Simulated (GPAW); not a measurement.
The system is Bi.

```
CELL_PARAMETERS angstrom
-1.98143 1.98143 1.98143
1.98143 -1.98143 1.98143
1.98143 1.98143 -1.98143
ATOMIC_POSITIONS crystal
Bi 0.00000 0.00000 0.00000
```

This isn't the form of Bi at room conditions, which is rhombohedral.

- Program: GPAW 26.7.0
- Task: relaxation of cell and atoms
- Functional: PBEsol
- Potentials or basis: PAW data sets generated in the run's folder for this functional
- Cutoff: 600 eV
- Basis: pw
- k mesh: 9 × 9 × 9
- Occupations: fermi-dirac, width 0.05 eV
- Spin: no spin polarisation

At the start: pressure -2.1 GPa; volume 31.12 Å³/atom.

Task: How do energy, volume and symmetry change on relaxing?

Result: Over 3 steps the energy falls by 7.2 meV/atom and the volume is 29.95 Å³/atom (-3.8 %); space group Im-3m (No. 229, to 0.05 Å).

Step by step:
```
step  energy change (eV)  largest force (eV/Å)  pressure (GPa)  volume (Å³)
   1              0.0000                0.0000           -2.08        31.12
   2             -0.0053                0.0000           -1.16        30.58
   3             -0.0072                0.0000            0.04        29.95
```

Final structure:
```xyz
1
Lattice="-1.9563 1.9563 1.9563 1.9563 -1.9563 1.9563 1.9563 1.9563 -1.9563" Properties=species:S:1:pos:R:3 pbc="T T T"
Bi    0.0000    0.0000    0.0000
```

Caveat: the real-space grid changes only in steps as the cell moves.

The PBEsol cell relaxation behind this needed 27 s of wall time on one thread of Arm Neoverse V1. The host was shared, so the time is rough.
